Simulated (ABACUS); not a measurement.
NiI2:

```
I Ni
1.0
     1.94600    1.12352    6.54467
    -1.94600    1.12352    6.54467
     0.00000   -2.24705    6.54467
I Ni
2 1
Cartesian
  0.0000 0.0000 14.7255
  0.0000 0.0000 4.9085
  0.0000 0.0000 0.0000
```

```yaml
Program: ABACUS 3.10.1
Task: single point
Functional: PBEsol
Potentials_or_basis: PseudoDojo NC SR 0.4.1 PBEsol standard
Cutoff: 1333 eV
Density_cutoff: 5333 eV
Basis: plane waves
k_mesh: 8 × 8 × 8
Occupations: fermi-dirac, width 0.05 eV
Spin: collinear spin, ferromagnetic start
Starting_moments: "[0.0, 0.0, 1.0] μB"
```

On this cell: pressure -3.3 GPa; largest force 1.007 eV/Å; net moment -1.92 μB per cell; band gap on the k mesh none (metal or under the smearing width).

The same run follows on a disturbed copy (atoms moved at random, drawn with an rms of 0.05 Å):

```xyz
3
Lattice="1.9460 1.1235 6.5447 -1.9460 1.1235 6.5447 0.0000 -2.2470 6.5447" Properties=species:S:1:pos:R:3 pbc="T T T"
I     0.0046    0.0393   14.6766
I    -0.0261    0.0013    4.9044
Ni   -0.0388    0.0069   -0.0147
```

What does the disturbed cell give?

The energy (extrapolated to zero smearing) moves by -13.3 meV/atom; pressure -3.0 GPa; largest force 0.907 eV/Å; net moment -1.92 μB per cell; band gap on the k mesh none (metal or under the smearing width).

Forces on the atoms (eV/Å):
```
I   -0.062 -0.050 -0.858
I   -0.015  0.010  0.907
Ni   0.077  0.040 -0.049
```

Stress tensor (GPa, compression positive):
```
-2.32  0.00 -0.11
 0.00 -2.32 -0.14
-0.11 -0.14 -4.33
```

Caveats: semilocal functionals often make such compounds metallic where correlation or magnetic order opens a gap, which also shifts bond lengths; forces of over 1 eV/Å show positions far from the minimum, so gaps and moduli don't describe the material at rest (some runs).

Cost: of two timed runs behind this (PBEsol single point; inputs of 3 atoms), the shorter took 6.7 min of wall time and the longer 28 min, on 4 MPI ranks of Intel Xeon 6975P-C (Granite Rapids). Launch command: `OMP_NUM_THREADS=1 mpirun -np 4 abacus > log`. The hosts were shared, so the times are rough.
